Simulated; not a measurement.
The system is EuMg2Sb2.

```
Eu Sb Mg
1.0
     4.69500    0.00000    0.00000
    -2.34750    4.06599    0.00000
     0.00000    0.00000    7.72400
Eu Sb Mg
1 2 2
Direct
  0.00000 0.00000 0.00000
  0.33333 0.66667 0.25290
  0.66667 0.33333 0.74710
  0.66667 0.33333 0.36920
  0.33333 0.66667 0.63080
```

Base run:

- Program: an electronic-structure code
- Functional: LDA
- Potentials or basis: all-electron LAPW, scalar-relativistic
- Cutoff: 184 eV (chosen from the basis error)
- Basis error allowed: 0.002 eV/atom
- k mesh: 7 × 7 × 4
- Occupations: fermi-dirac, width 0.05 eV
- Spin: collinear spin, ferromagnetic start
- Starting moments: [7.0, 0.0, 0.0, 0.0, 0.0] μB

Its results: pressure -2.8 GPa; net moment 7.00 μB per cell; site moments Eu +6.94; Sb -0.02; Mg -0.00 μB; largest force 0.147 eV/Å.

Task: The run is repeated on the same cell with these changes: functional from LDA to r2SCAN. What comes out?

Result: Pressure 0.1 GPa; net moment 7.00 μB per cell; site moments Eu +7.00; Sb -0.03; Mg -0.01 μB; largest force 0.034 eV/Å.

Caveats: an open f shell can end in a state above the lowest; a cell with one magnetic atom can't hold antiferromagnetic order, which such compounds often take.

Wall-clock times with 5 atoms in the input: LDA band structure, 1.9 min; r2SCAN band structure, 2.9 min. They ran on 4 threads of Intel Xeon at 2.5 GHz (Skylake/Cascade Lake). Each time covers all that its run computed. The hosts were shared, and the program was a development build.
